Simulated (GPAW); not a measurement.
# SrAlGeH (P3m1) in GPAW: convergence with smearing function

Aim: find how far smearing function must go before the results for SrAlGeH settle, at PBEsol. This setting moves, with any that are tied to it; all else stays.

All numbers are computed with GPAW 26.7.0; they aren't measurements. Logs are shortened: lines on timing, memory, paths and dates and some standing lists are left out, and cuts for length are marked. The log counts tension as positive stress, the text compression.

## 1. Starting point

It takes space group P3m1 (No. 156, trigonal). The conventional cell has a = 4.266 Å, b = 4.266 Å, c = 4.967 Å, α = 90.00°, β = 90.00°, γ = 120.00°. Sr (site symmetry 3m) has 3 H at 2.51 Å as nearest neighbours. Around Ge (site symmetry 3m) lie 3 Al at 2.52 Å. Around Al (site symmetry 3m) lie 1 H at 1.75 Å. H (site symmetry 3m) has 1 Al at 1.75 Å as nearest neighbours.

The cell comes from a database or a generator and needn't be the stable form of this composition.

## 2. With smearing function fermi-dirac

The input, run.py:

```python
from ase.dft.bandgap import bandgap
from ase.io import read, write
from ase.units import GPa
from gpaw import GPAW, PW, setup_paths

setup_paths.insert(0, '.')

atoms = read('POSCAR')

calc = GPAW(mode=PW(600),
            xc='PBEsol',
            kpts={'size': (6, 6, 4), 'gamma': True},
            occupations={'name': 'fermi-dirac', 'width': 0.1},
            nbands=20,
            convergence={'density': 1e-05, 'energy': 1e-05},
            maxiter=100,
            txt='gpaw.txt')
atoms.calc = calc
energy = atoms.get_potential_energy()
forces = atoms.get_forces()
stress = atoms.get_stress()
calc.write('gs.gpw')
write('result.traj', atoms)
print(f'Energy: {energy:.6f} eV')
print('Forces (eV/A):')
print(forces.round(4))
print('Stress (GPa):', (stress / GPa).round(3))
print('Fermi level:', round(calc.get_fermi_level(), 4), 'eV')
print(f'Gap: {bandgap(calc)[0]:.4f} eV, direct: {bandgap(calc, direct=True)[0]:.4f} eV')
```

The input, POSCAR:

```
SrAlGeH
1.0
    4.2657904268      0.0000000000      0.0000000000
   -2.1328952134      3.6942828768      0.0000000000
    0.0000000000      0.0000000000      4.9672680000
Sr Ge Al H
1 1 1 1
Direct
    0.3333333333      0.6666666667      0.0046010000
    0.6666666667      0.3333333333      0.5612960000
    0.0000000000      0.0000000000      0.4580490000
    0.0000000000      0.0000000000      0.1052520000
```

Potentials or basis: PAW data sets generated in the run's folder for this functional, pw.

Launch:

```
gpaw-setup -f PBEsol Al Ge H Sr
OMP_NUM_THREADS=1 python run.py
```

gpaw.txt:

```text
__  _  _
 | _ |_)|_||  |
 |__||  | ||/\| - 26.7.0

Input parameters:
  mode=PW(ecut=600.0),
  convergence={'density': 1e-05, 'energy': 1e-05},
  kpts=MonkhorstPack(size=(6, 6, 4), gamma=True),
  maxiter=100,
  nbands=20,
  occupations=Occupations(name='fermi-dirac', width=0.1),
  xc=XC(name='PBEsol')

Diagonalizing LCAO Hamiltonian
Converting LCAO to pw mode

             Ge

       Al
         Sr
       H

Atoms  # Å, Bohr magnetons
|   | symbol |         x |        y |        z |    initial magnetic moments |
|---|--------|-----------|----------|----------|-----------------------------|
| 0 |     Sr | -0.000000 | 2.462855 | 0.022854 | ( 0.0000,  0.0000,  0.0000) |
| 1 |     Ge |  2.132895 | 1.231428 | 2.788108 | ( 0.0000,  0.0000,  0.0000) |
| 2 |     Al |  0.000000 | 0.000000 | 2.275252 | ( 0.0000,  0.0000,  0.0000) |
| 3 |      H |  0.000000 | 0.000000 | 0.522815 | ( 0.0000,  0.0000,  0.0000) |

Unit cell  # Å
| periodic |         x |        y |        z |  lengths |     angles |
|----------|-----------|----------|----------|----------|------------|
|      yes |  4.265790 | 0.000000 | 0.000000 | 4.265790 |  90.000000 |
|      yes | -2.132895 | 3.694283 | 0.000000 | 4.265790 |  90.000000 |
|      yes |  0.000000 | 0.000000 | 4.967268 | 4.967268 | 120.000000 |

Number of symmetries: 6
Symmetry operations  # r_c * U_cc + t_c -> r_c
|   | kind |            matrix            |
|---|------|------------------------------|
| 0 |  σ   |  1, 1, 0,  0,-1, 0,  0, 0, 1 |
| 1 |  E   |  1, 0, 0,  0, 1, 0,  0, 0, 1 |
| 2 |  C3  |  0, 1, 0, -1,-1, 0,  0, 0, 1 |
| 3 |  σ   |  0,-1, 0, -1, 0, 0,  0, 0, 1 |
| 4 |  σ   | -1, 0, 0,  1, 1, 0,  0, 0, 1 |
| 5 |  C3  | -1,-1, 0,  1, 0, 0,  0, 0, 1 |

BZ-sampling:
  Number of BZ points: 144
  Number of IBZ points: 24

  Monkhorst-Pack size: [6, 6, 4]
  Monkhorst-Pack shift: [0.08333333333333333, 0.08333333333333333, 0.125]

K-points  # in reciprocal-cell coordinates
|     |                                coordinates |     weight |
|-----|--------------------------------------------|------------|
|   0 | (  0.00000000,   0.00000000,   0.00000000) | 0.00694444 |
|   1 | (  0.00000000,   0.00000000,   0.25000000) | 0.01388889 |
|   2 | (  0.00000000,   0.00000000,   0.50000000) | 0.00694444 |
|   3 | (  0.16666667,   0.00000000,  -0.25000000) | 0.04166667 |
|   4 | (  0.16666667,   0.00000000,   0.00000000) | 0.04166667 |
|   5 | (  0.16666667,   0.00000000,   0.25000000) | 0.04166667 |
|   6 | (  0.16666667,   0.00000000,   0.50000000) | 0.04166667 |
|   7 | (  0.33333333,  -0.16666667,   0.00000000) | 0.04166667 |
|   8 | (  0.33333333,  -0.16666667,   0.25000000) | 0.08333333 |
|   9 | (  0.33333333,  -0.16666667,   0.50000000) | 0.04166667 |
| ... |                                            |            |
|  23 | (  0.50000000,   0.50000000,   0.50000000) | 0.02083333 |

Plane wave coefficients: 2660
Cutoff: 600.0 eV

Spin-components: 1 (collinear spins)
Bands:           20
Projectors:      18
Spin-degeneracy: 2
Datatype:        complex128

Parallelization:
  kpt:    1
  domain: 1
  band:   1

Density:
  Valence electrons: 18.0
  Components: 1
  Grid points: [25 25 30]
  Charge: 0.0  # |e|

Potential:
  Grid points: [25 25 30]

species:
  Sr:
    name:    Strontium
    Z:       38.0
    valence: 10
    core:    28
    charge:  0.0  # [|e|]
    compensation charges:
      type: gauss
      rc: 0.40  # [Å]
      lmax: 2
    cutoffs:
      filter: 2.39  # [Å]
      core: 1.85  # [Å]
    projectors
    | kind |    occ | energy [eV] | rcut [Å] |
    |------|--------|-------------|----------|
    |   4s |  2.000 |     -40.857 |    1.291 |
    |   5s |  2.000 |      -3.535 |    1.291 |
    |   4p |  6.000 |     -22.811 |    1.291 |
    |    p |        |       4.401 |    1.291 |
    |    d |        |       0.000 |    1.254 |

    Using partial waves for Sr as LCAO basis

  Ge:
    name:    Germanium
    Z:       32.0
    valence: 4
    core:    28
    charge:  0.0  # [|e|]
    compensation charges:
      type: gauss
      rc: 0.32  # [Å]
      lmax: 2
    cutoffs:
      filter: 1.77  # [Å]
      core: 3.42  # [Å]
    projectors
    | kind |    occ | energy [eV] | rcut [Å] |
    |------|--------|-------------|----------|
    |   4s |  2.000 |     -11.738 |    1.005 |
    |   4p |  2.000 |      -3.898 |    1.005 |
    |    s |        |      15.473 |    1.005 |
    |    p |        |      23.314 |    1.005 |
    |    d |        |       0.000 |    1.005 |

    Using partial waves for Ge as LCAO basis

  Al:
    name:    Aluminium
    Z:       13.0
    valence: 3
    core:    10
    charge:  0.0  # [|e|]
    compensation charges:
      type: gauss
      rc: 0.34  # [Å]
      lmax: 2
    cutoffs:
      filter: 1.91  # [Å]
      core: 2.36  # [Å]
    projectors
    | kind |    occ | energy [eV] | rcut [Å] |
    |------|--------|-------------|----------|
    |   3s |  2.000 |      -7.715 |    1.085 |
    |   3p |  1.000 |      -2.689 |    1.085 |
    |    s |        |      19.497 |    1.085 |
    |    p |        |      24.522 |    1.085 |
    |    d |        |       0.000 |    1.085 |

    Using partial waves for Al as LCAO basis

  H:
    name:    Hydrogen
    Z:       1.0
    valence: 1
    core:    0
    charge:  0.0  # [|e|]
    compensation charges:
      type: gauss
      rc: 0.15  # [Å]
      lmax: 2
    cutoffs:
      filter: 0.85  # [Å]
      core: 0.53  # [Å]
    projectors
    | kind |    occ | energy [eV] | rcut [Å] |
    |------|--------|-------------|----------|
    |   1s |  1.000 |      -6.334 |    0.476 |
    |    s |        |      20.878 |    0.476 |
    |    p |        |       0.000 |    0.476 |

    Using partial waves for H as LCAO basis

Reference energy: -150102.717723  # eV

eigensolver:
  PPCG
  Converge bands: occupied
  niter=2

density mixing:
  MSR1-Mixer
  Pratt-step length: 0.05
  Maximum mixing coefficient: 0.75
  Old densities: 10
  SVD Regularization: 0.005
  Good broyden scale: 1.0
  Trust region scale: 1.0
  Backstep threshold: 4.0
  History deletion threshold: 6.0
  Fourier metric: weight=20.0, sigma=0.015

occupation numbers:
  Fermi-Dirac:
    width: 0.1000  # eV

poisson solver:
  ecut: 4800.0  # eV

xc functional:
  name: PBEsol with 2 nearest neighbor stencil

convergence criteria:
- Maximum integral of absolute [dens]ity change: 1e-05 electrons / valence electron
- Maximum [total energy] change in last 3 cyles: 1e-05 eV / valence electron
- Maximum integral of absolute [eigenst]ate change: 4e-08 eV^2 / valence electron
maximum number of iterations: 100

SCF iterations
|iter     | |      energy | eigst |  dens |
|---------|-|-------------|-------|-------|
|iter:   1| |  -16.794758 | -0.12 |       |
|iter:   2| |  -16.739716 | -2.23 | -1.00 |
|iter:   3| |  -16.386118 | -2.13 | -1.03 |
|iter:   4| |  -16.367084 | -3.07 | -1.57 |
|iter:   5| |  -16.366948 | -4.79 | -2.17 |
|iter:   6| |  -16.366985c| -5.46 | -2.51 |
|iter:   7| |  -16.366987c| -6.99 | -3.47 |
|iter:   8| |  -16.366988c| -8.02c| -3.89 |
|iter:   9| |  -16.366988c| -8.03c| -4.49 |
|iter:  10| |  -16.366988c| -8.91c| -5.31c|

Converged in 10 steps
Energy contributions relative to reference atoms: (reference = -150102.717723)

Energy contributions:
  Kinetic:          19.723166
  Coulomb:         -15.224974
  Zero:             -0.280645
  External:          0.000000
  Xc:              -20.583725
  Entropy:          -0.001618
  Spinorbit:         0.000000
  ----------------------------
  Free energy:     -16.367797
  Extrapolated:    -16.366988

dipole moment: (-6.174250, -7.307046, -19.554334)  # |e|*Ang

Fermi level: 5.681
Eigenvalues  # (at kpt = [0.000, 0.000, 0.000])
| band index |      eig [eV] | occ [0-2] |
|------------|---------------|-----------|
|          0 |       -29.624 |     2.000 |
|          1 |       -11.775 |     2.000 |
|          2 |       -11.613 |     2.000 |
|          3 |       -11.613 |     2.000 |
|          4 |        -4.381 |     2.000 |
|          5 |         0.820 |     2.000 |
[... 9 lines left out ...]
|         15 |        10.050 |     0.000 |
|         16 |        10.050 |     0.000 |
|        ... |               |           |
|         19 |        13.489 |     0.000 |

Gap: 0.680 eV
Transition (v -> c):
  (s=0, k=2, n=8, [0.00, 0.00, 0.50]) -> (s=0, k=21, n=9, [0.50, 0.50, 0.00])
Direct/indirect transitions are different
Direct gap: 1.317 eV
Transition at: (s=0, k=21, n=8, [0.50, 0.50, 0.00])

Forces  # eV/Ang
|        x |       y |        z |
|----------|---------|----------|
|  0.00000 | 0.00000 | -0.05584 |  # Sr   0
| -0.00000 | 0.00000 |  0.01921 |  # Ge   1
|  0.00000 | 0.00000 |  0.07459 |  # Al   2
| -0.00000 | 0.00000 | -0.03795 |  # H    3

Stress tensor  # eV/Ang^3
|         x |         y |         z |
|-----------|-----------|-----------|
|  0.009352 | -0.000000 |  0.000000 |
| -0.000000 |  0.009352 | -0.000000 |
|  0.000000 | -0.000000 |  0.010231 |

# Writing to gs.gpw (mode='')
```

Wall time 24 s (1 thread of Arm Neoverse V1, shared host); peak memory 0.19 GiB.

Results:

```yaml
Free_energy: -16.3678 eV
Pressure: -1.5 GPa
Largest_force: 0.075 eV/Å
Band_gap_on_the_k_mesh: 0.68 eV, indirect (least direct gap 1.32 eV)
```

## 3. With smearing function gaussian

Changes to run.py since step 2:

```diff
@@ -12,3 +12,3 @@
             kpts={'size': (6, 6, 4), 'gamma': True},
-            occupations={'name': 'fermi-dirac', 'width': 0.1},
+            occupations={'name': 'methfessel-paxton', 'order': 0, 'width': 0.1},
             nbands=20,
```

POSCAR is that of step 2.

Potentials or basis: PAW data sets generated in the run's folder for this functional, pw.

Launch:

```
gpaw-setup -f PBEsol Al Ge H Sr
OMP_NUM_THREADS=1 python run.py
```

Wall time 24 s (1 thread of Arm Neoverse V1, shared host); peak memory 0.19 GiB.

It converged, with:

| Quantity | Value |
| --- | --- |
| Free energy | -16.3675 eV |
| Pressure | -1.5 GPa |
| Largest force | 0.073 eV/Å |
| Band gap on the k mesh | 0.68 eV, indirect (least direct gap 1.32 eV) |

## 4. With smearing function marzari-vanderbilt

Changes to run.py since step 3:

```diff
@@ -12,3 +12,3 @@
             kpts={'size': (6, 6, 4), 'gamma': True},
-            occupations={'name': 'methfessel-paxton', 'order': 0, 'width': 0.1},
+            occupations={'name': 'marzari-vanderbilt', 'width': 0.1},
             nbands=20,
```

POSCAR is that of step 3.

Launch:

```
gpaw-setup -f PBEsol Al Ge H Sr
OMP_NUM_THREADS=1 python run.py
```

Run time: 24 s. Hardware: 1 thread of Arm Neoverse V1, shared host; peak memory 0.19 GiB.

Results (log left out):

```
Free energy            : -16.3674 eV
Pressure               : -1.5 GPa
Largest force          : 0.074 eV/Å
Band gap on the k mesh : 0.68 eV, indirect (least direct gap 1.32 eV)
```

## 5. With smearing function methfessel-paxton

Changes to run.py since step 4:

```diff
@@ -12,3 +12,3 @@
             kpts={'size': (6, 6, 4), 'gamma': True},
-            occupations={'name': 'marzari-vanderbilt', 'width': 0.1},
+            occupations={'name': 'methfessel-paxton', 'width': 0.1, 'order': 1},
             nbands=20,
```

POSCAR is that of step 4.

Launch:

```
gpaw-setup -f PBEsol Al Ge H Sr
OMP_NUM_THREADS=1 python run.py
```

It took 24 s on 1 thread of Arm Neoverse V1, shared host; peak memory 0.19 GiB.

Results (log left out):

```
Free energy            : -16.3672 eV
Pressure               : -1.5 GPa
Largest force          : 0.071 eV/Å
Band gap on the k mesh : 0.68 eV, indirect (least direct gap 1.32 eV)
```

## 6. With smearing function tetrahedron-method

Changes to run.py since step 5:

```diff
@@ -12,3 +12,3 @@
             kpts={'size': (6, 6, 4), 'gamma': True},
-            occupations={'name': 'methfessel-paxton', 'width': 0.1, 'order': 1},
+            occupations={'name': 'tetrahedron-method'},
             nbands=20,
```

POSCAR is that of step 5.

Potentials or basis: PAW data sets generated in the run's folder for this functional, pw.

Launch:

```
gpaw-setup -f PBEsol Al Ge H Sr
OMP_NUM_THREADS=1 python run.py
```

Wall time 24 s (1 thread of Arm Neoverse V1, shared host); peak memory 0.19 GiB.

The run converged. Its results:

```
Free energy            : -16.3675 eV
Pressure               : -1.5 GPa
Largest force          : 0.073 eV/Å
Band gap on the k mesh : 0.68 eV, indirect (least direct gap 1.32 eV)
```

## 7. With smearing function improved-tetrahedron-method

Changes to run.py since step 6:

```diff
@@ -12,3 +12,3 @@
             kpts={'size': (6, 6, 4), 'gamma': True},
-            occupations={'name': 'tetrahedron-method'},
+            occupations={'name': 'improved-tetrahedron-method'},
             nbands=20,
```

POSCAR is that of step 6.

Launch:

```
gpaw-setup -f PBEsol Al Ge H Sr
OMP_NUM_THREADS=1 python run.py
```

Wall time 24 s (1 thread of Arm Neoverse V1, shared host); peak memory 0.19 GiB.

The run converged. Its results:

```yaml
Free_energy: -16.3675 eV
Pressure: -1.5 GPa
Largest_force: 0.073 eV/Å
Band_gap_on_the_k_mesh: 0.68 eV, indirect (least direct gap 1.32 eV)
```

## 8. With smearing function fixed

Changes to run.py since step 7:

```diff
@@ -12,3 +12,3 @@
             kpts={'size': (6, 6, 4), 'gamma': True},
-            occupations={'name': 'improved-tetrahedron-method'},
+            occupations={'width': 0.0},
             nbands=20,
```

POSCAR is that of step 7.

Launch:

```
gpaw-setup -f PBEsol Al Ge H Sr
OMP_NUM_THREADS=1 python run.py
```

Wall time 24 s (1 thread of Arm Neoverse V1, shared host); peak memory 0.19 GiB.

The run converged. Its results:

- Free energy: -16.3675 eV
- Pressure: -1.5 GPa
- Largest force: 0.073 eV/Å
- Band gap on the k mesh: 0.68 eV, indirect (least direct gap 1.32 eV)

## 9. Summary

```
          smearing function  energy less the tightest run, at zero smearing (meV/atom)  largest force (eV/Å)  SCF cycles  CPU time (s)  peak memory (GiB)
                fermi-dirac                                                       0.12                 0.075          10            24               0.19
                   gaussian                                                       0.00                 0.073          10            24               0.19
         marzari-vanderbilt                                                       0.03                 0.074          10            24               0.19
          methfessel-paxton                                                       0.03                 0.071          10            24               0.19
         tetrahedron-method                                                       0.00                 0.073          10            24               0.19
improved-tetrahedron-method                                                       0.00                 0.073          10            24               0.19
                      fixed                                                       0.00                 0.073          10            24               0.19
```

Against the tightest run, the energy stays within 1 meV/atom from fermi-dirac on; the largest force stays within 0.005 eV/Å from fermi-dirac on. The tightest run that finished is the yardstick and may itself not be fully converged.
